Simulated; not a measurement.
**Hg: stress in a strained cell**

Hg is deformed so: x and y strained by +1.5 %, z held. What stress and forces result, by LAPW, PAW and all-electron datasets made for the crystal?

Program: an electronic-structure code. Level of theory: DFT r²SCAN, scalar-relativistic. These are calculated values, not measurements.

### 1 Starting point

It takes space group I4/mmm (No. 139, tetragonal). Conventional cell: a = 4.139 Å, b = 4.139 Å, c = 3.605 Å, α = 90.00°, β = 90.00°, γ = 90.00°. Hg (site symmetry 4/mmm) is surrounded by 10 Hg at 3.44 to 3.60 Å.

As a file:

```
CELL_PARAMETERS angstrom
-2.06970 2.06970 1.80226
2.06970 -2.06970 1.80226
2.06970 2.06970 -1.80226
ATOMIC_POSITIONS crystal
Hg 0.00000 0.00000 0.00000
```

### 2 After the deformation

Space group I4/mmm before, I4/mmm after.

### 3 Full-potential LAPW

input.yaml

```yaml
crystal:
  lattice:
    - [-2.100740425, 2.100740425, 1.802258]
    - [2.100740425, -2.100740425, 1.802258]
    - [2.100740425, 2.100740425, -1.802258]
  atoms:
    - { symbol: Hg, position: [0.0, 0.0, 0.0] }
kpoints:
  mp_grid: { grid: [13, 13, 13] }
scf:
  occupations: { method: fermi_dirac, width: 0.08 }
hamiltonian:
  xc: r2scan
  pseudopotentials: { kind: all_electron, lapw: { basis_error: 0.0005 } }
output:
  forces: true
  stress: true
  eigenvalues: true
```

The log of the run, shortened:

```text
LAPW: plane waves up to 6.729 Å⁻¹, error target 5.0e-4 eV per atom; small_component_spin mean_spin; Hg in spheres of 1.737 Å, 34 of its electrons in bands, Dirac shells []
[...]
Pseudopotentials: kind: all_electron
Pseudopotential: Hg, LAPW, valence charge 34, Koelling and Harmon's equation, gaussian nucleus
Functional definition: r2SCAN
[...]
Crystal: 1 atoms, lattice volume = 31.814 Å³
Basis set: ecut = 172.50495759614392 eV, 167 PW (Γ), exchange–correlation at level 3
Bands: 21, of which v1, the nominal top of the filled ones, is band 17 counted from 1 (16 counted from 0)
Symmetry: 16 space group operations
Space group: I4/mmm (ITA 139), of the structure as read, at distance tolerance 3.2e-5 Å
k-points: 196 of 2197
[...]
SCF iter   1: F=—  HF=-533892.654098 eV  |F-HF|=—  |Δ(HF+E_count)|=         —  Δρ=1.89e-3  dr2=8.84e-4  dr2_τ=3.40e-1  ethr=2.55e-6  ⟨swp⟩=4.1  Hψ=28836  notcnv=0
[...]
the basis was enlarged: its passes take 322.1 KiB over the memory plan, 1 of 1 planned eigensolver slots
[...]
SCF iter   6: F=-533892.656673 eV  HF=-533892.656673 eV  |F-HF|=2.55e-8  |Δ(HF+E_count)|=   1.76e-5  Δρ=4.81e-6  dr2=5.55e-9  dr2_τ=8.25e-10  ethr=9.11e-10  ⟨swp⟩=3.0  Hψ=13381  notcnv=0
[...]
SCF converged after 6 iterations
Free energy (F): -533892.656673 eV
[...]
E sigma→0 (E₀):  -533892.655558 eV
Entropy (-TS):   -0.002230 eV (-2.230 meV/atom)
Fermi energy:    11.974136 eV
[...]
--- Forces (eV/Å), atoms counted from 1 ---
  atom   1  Hg    -0.00000000     0.00000000     0.00000000
[...]
--- Stress (GPa, compression-positive) ---
       -1.714573       0.000000       0.000000
        0.000000      -1.714573       0.000000
        0.000000       0.000000      -1.343829
  P = ⅓ Tr σ = -1.5910 GPa (-15.910 kbar)
--- Band table (eV; the first three rows and the last of 196) ---
  k-point 0: bands = ["-104.6559", "-81.3193", "-81.3193", "-81.3192", "-81.3192", "-81.3192", "-81.3191", "-81.3191", "-52.4874", "-52.4874", "-52.4867", "4.8323", "5.0978", "5.3607", "5.3607", "5.5284", "5.8212", "23.6122", "23.6122", "26.1924", "26.8349"]
[...]
```

Run time: 14 s. Hardware: 1 thread, shared host.

In short: pressure -1.59 GPa; no gap.

### 4 PAW on the default files

Changes to input.yaml since step 3:

```diff
@@ -13,3 +13,3 @@
   xc: r2scan
-  pseudopotentials: { kind: all_electron, lapw: { basis_error: 0.0005 } }
+  pseudopotentials: { kind: paw }
 output:
@@ -18 +18,2 @@
   eigenvalues: true
+  efg: { contact_densities: true }
```

The log of the run, shortened:

```text
Hg: output.efg is read without spin–orbit coupling, which moves field gradients at and beside such atoms by some per cent and up to a factor of two; PAW files take it under magnetization.noncollinear and magnetization.spin_orbit
[...]
Pseudopotentials: kind: paw
Pseudopotential: Hg, paw, valence charge 20, recommended cutoff 500 eV (meta_gga)
Functional definition: r2SCAN
[...]
Crystal: 1 atoms, lattice volume = 31.814 Å³
Basis set: ecut = 500 eV, 815 PW (Γ), exchange–correlation on 108×108×108 points (64 copies of the dense FFT grid, shifted against one another)
Bands: 14, of which v1, the nominal top of the filled ones, is band 10 counted from 1 (9 counted from 0)
Symmetry: 16 space group operations
Space group: I4/mmm (ITA 139), of the structure as read, at distance tolerance 3.2e-5 Å
k-points: 196 of 2197
[...]
SCF converged after 6 iterations
Free energy (F): -13827.793204 eV
[...]
E sigma→0 (E₀):  -13827.792088 eV
Entropy (-TS):   -0.002231 eV (-2.231 meV/atom)
Fermi energy:    9.642328 eV
[...]
--- Forces (eV/Å), atoms counted from 1 ---
  atom   1  Hg     0.00000000     0.00000000     0.00000000
[...]
--- Stress (GPa, compression-positive) ---
       -1.724434      -0.000000       0.000000
       -0.000000      -1.724434       0.000000
        0.000000       0.000000      -1.354407
  P = ⅓ Tr σ = -1.6011 GPa (-16.011 kbar)
--- PAW observables at the nuclei: V_zz in 10²¹ V/m², potentials from the cell's mean, atoms counted from 1 ---
  atom   1  Hg V_zz =    -0.412199   η = 0.0000   by run symmetry: allowed
            electrostatic potential = -16790.541580 V   contact ρ = 14123692.842754 e/Å³
--- Band table (eV; the first three rows and the last of 196) ---
  k-point 0: bands = ["-107.0047", "-54.8321", "-54.8321", "-54.8315", "2.5012", "2.7660", "3.0287", "3.0287", "3.1963", "3.4892", "21.2834", "21.2834", "23.8681", "24.5049"]
[...]
```

It took 7.1 s on 1 thread, shared host.

Result: pressure -1.60 GPa; no gap; Vzz Hg -0.41 (η = 0.00) (10²¹ V/m²).

### 5 Datasets made for this crystal

Changes to input.yaml since step 4:

```diff
@@ -13,3 +13,3 @@
   xc: r2scan
-  pseudopotentials: { kind: paw }
+  pseudopotentials: { kind: all_electron, datasets: crystal }
 output:
```

The log of the run, shortened:

```text
[...]
Hg: output.efg is read without spin–orbit coupling, which moves field gradients at and beside such atoms by some per cent and up to a factor of two; PAW files take it under magnetization.noncollinear and magnetization.spin_orbit
[...]
Pseudopotentials: kind: all_electron
Pseudopotential: Hg, paw, valence charge 20, recommended cutoff 260 eV (normal), Koelling and Harmon's equation, gaussian nucleus
Functional definition: r2SCAN
[...]
Crystal: 1 atoms, lattice volume = 31.814 Å³
Basis set: ecut = 260 eV, 313 PW (Γ), exchange–correlation on 75×75×75 points (27 copies of the dense FFT grid, shifted against one another)
Bands: 14, of which v1, the nominal top of the filled ones, is band 10 counted from 1 (9 counted from 0)
Symmetry: 16 space group operations
Space group: I4/mmm (ITA 139), of the structure as read, at distance tolerance 3.2e-5 Å
k-points: 196 of 2197
[...]
In the spheres:  the bands' charges fall short by 3.6e-6 e at most (sound up to 1e-3)
Fermi energy:    11.974206 eV
[...]
  The terms above E_closure are by the made datasets' own strengths, without shells solved beside the bands.
--- Forces (eV/Å), atoms counted from 1 ---
  atom   1  Hg     0.00000000     0.00000000     0.00000000
[...]
--- Stress (GPa, compression-positive) ---
       -1.714925      -0.000000      -0.000000
       -0.000000      -1.714925       0.000000
       -0.000000       0.000000      -1.342899
  P = ⅓ Tr σ = -1.5909 GPa (-15.909 kbar)
--- PAW observables at the nuclei: V_zz in 10²¹ V/m², potentials from the cell's mean, atoms counted from 1 ---
  atom   1  Hg V_zz =    -0.407175   η = 0.0000   by run symmetry: allowed
            electrostatic potential = -16790.450083 V   contact ρ = 14091273.197284 e/Å³
--- Band table (eV; the first three rows and the last of 196) ---
  k-point 0: bands = ["-104.6559", "-52.4874", "-52.4874", "-52.4867", "4.8325", "5.0978", "5.3607", "5.3607", "5.5284", "5.8213", "23.6123", "23.6123"]
[...]
```

It took 27 s on 1 thread, shared host.

This run gives: pressure -1.59 GPa; no gap; Vzz Hg -0.41 (η = 0.00) (10²¹ V/m²).

### 6 Side by side

Stress (GPa, compression positive):

```
          method     xx     yy     zz    yz    xz    xy
            LAPW  -1.71  -1.71  -1.34  0.00  0.00  0.00
             PAW  -1.72  -1.72  -1.35  0.00  0.00  0.00
crystal datasets  -1.71  -1.71  -1.34  0.00  0.00  0.00
```

```
          method  pressure (GPa)  Vzz Hg (10²¹ V/m²)  SCF cycles, all passes   time
            LAPW           -1.59                   –                       6   14 s
             PAW           -1.60               -0.41                       6  7.1 s
crystal datasets           -1.59               -0.41                      14   27 s
```

### 7 Results

| quantity | value |
| --- | --- |
| pressure | LAPW -1.59, PAW -1.60, crystal datasets -1.59 GPa |
| largest shear or deviatoric stress (LAPW) | 0.25 GPa |

**Reading.** The largest part of the stress beyond the pressure is 0.25 GPa in size, in the zz component. No run of the undeformed cell stands beside it, so the pressure holds what the given cell had before the change. PAW: stress within 0.01 GPa of LAPW. Crystal datasets: stress within 0.01 GPa of LAPW. Spin-orbit coupling is left out, though the cell holds Hg; in elements this heavy it can shift bands and gaps by tenths of an eV.
